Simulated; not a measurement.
# Sr2NCl: energy along a strain

Sr2NCl, R-3m, a = 3.889 Å, c = 20.898 Å (as given, not relaxed at this level: -3.4 GPa, forces to 0.17 eV/Å). The structure is a COD entry; whether it is the stable form wasn't checked. The program: LDA, PAW, 420 eV, Γ-centred 9×9×9 mesh on 4 atoms, Gaussian smearing 0.05 eV; no spin polarisation. Cell vectors (Å): 1.944 1.123 6.966; -1.944 1.123 6.966; 0.000 -2.245 6.966. The cell is strained by x per cent times the pattern (0 0 1 0 0 0) in the order xx yy zz yz xz xy (engineering shears), with fractional coordinates held. y is the free energy over the start, V0 = 22.805 Å³/atom.

| x (%) | y (meV/atom) |
| --- | --- |
| -2.00 | -5.73 |
| -1.50 | -4.85 |
| -1.00 | -3.59 |
| -0.50 | -1.98 |
| 0.00 | 0.00 |
| 0.50 | ? |
| 1.00 | 5.01 |
| 1.50 | 8.05 |
| 1.75 | 9.69 |
| 2.00 | 11.42 |

Problem. Fit y = c1 x + c2 x² + c3 x³ to the other rows, get the stiffness along the pattern, and predict the missing energy.

Solution. Least squares on the rows shown. y = 4.310 x + 0.7111 x² − 0.005444 x³. The clamped-ion stiffness p·C·p = 2 × 7.111 eV × 160.2 / 22.805 Å³ = 100 GPa, which is C33 in these axes (second derivative at the start, which stands under stress). At x = 0.50 the fit asked for gives 2.33 meV/atom. The run gave 2.34 meV/atom, so the fit is 0.01 meV/atom too low, a small miss on the scale of the series.

Cost: 10 of the runs behind this (LDA single point; inputs of 4 atoms) took 16 to 20 s of wall time each (median 16 s), on one thread of Arm Neoverse V1 (where recorded). Launch command of the longest: `dft run input.yaml --threads 1 --pin off --max-ram 2560MiB --backend cpu --events-out ev --progress --plain --runs-dir out`. Some hosts were shared, and the program was a development build.
